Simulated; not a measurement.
CrBr2 (C2/m); total moment held at 4.6 μB.

```yaml
crystal:
  lattice:
    - [3.74467, -1.83106, 0.00000]
    - [3.74467, 1.83106, 0.00000]
    - [-0.72685, 0.00000, 6.46595]
  atoms:
    - { symbol: Cr, position: [0.00000, 0.00000, 0.00000] }
    - { symbol: Br, position: [0.64577, 0.64577, 0.23323] }
    - { symbol: Br, position: [0.35423, 0.35423, 0.76677] }
```

The geometry is a structure from the Materials Project, held fixed and not relaxed.

Settings: PBEsol, 10×10×5 k mesh, Fermi–Dirac smearing of 0.03 eV. PAW means the program on its default frozen-core files. Site moments are integrated in spheres about the atoms. Start moments (μB): Cr1 4.6.

Iteration by iteration:

```
iteration  Harris–Foulkes energy less the last (meV)  density residual (eV)  M (μB)  ∫|m| (μB)
        1                                  -1812.512                1.4e+01  4.6000     4.6170
        2                                   -149.055                2.3e+00  4.6000     4.6103
        3                                    -82.376                8.5e-01  4.6000     4.6065
        4                                    -18.774                1.2e-01  4.6000     4.6031
        5                                     -2.019                4.9e-02  4.6000     4.6029
        6                                      0.539                8.9e-03  4.6000     4.6024
        7                                      0.652                6.0e-04  4.6000     4.6022
        8                                      0.070                6.4e-05  4.6000     4.6021
        9                                      0.011                8.1e-06  4.6000     4.6021
       10                                      0.001                6.5e-07  4.6000     4.6021
       11                                      0.000                7.0e-08  4.6000     4.6021
       12                                      0.000                5.8e-09  4.6000     4.6021
```

Site moments (μB): Cr1 3.66, Br2 0.11, Br3 0.11. Cell moment 4.60 μB.

The PAW files were made with PBE; the program remakes their cores once for the run's functional and then keeps them frozen. The runs typed with the search for lower states off end where their start leads. None of this fixes the real material's magnetic order: only patterns that fit the cell were computed, without spin fluctuations and on one mesh and smearing, with a functional that can overstate moments.

The run behind this (3 atoms in its input) took 25 s on 2 threads of Arm Neoverse V2, with a peak memory of 0.63 GiB. The command was `dft run input.yaml --threads 2 --pin off --max-ram 6144MiB --backend cpu --events-out ev --progress --plain --runs-dir out`. The host was shared, so the time is rough. The program was a development build.
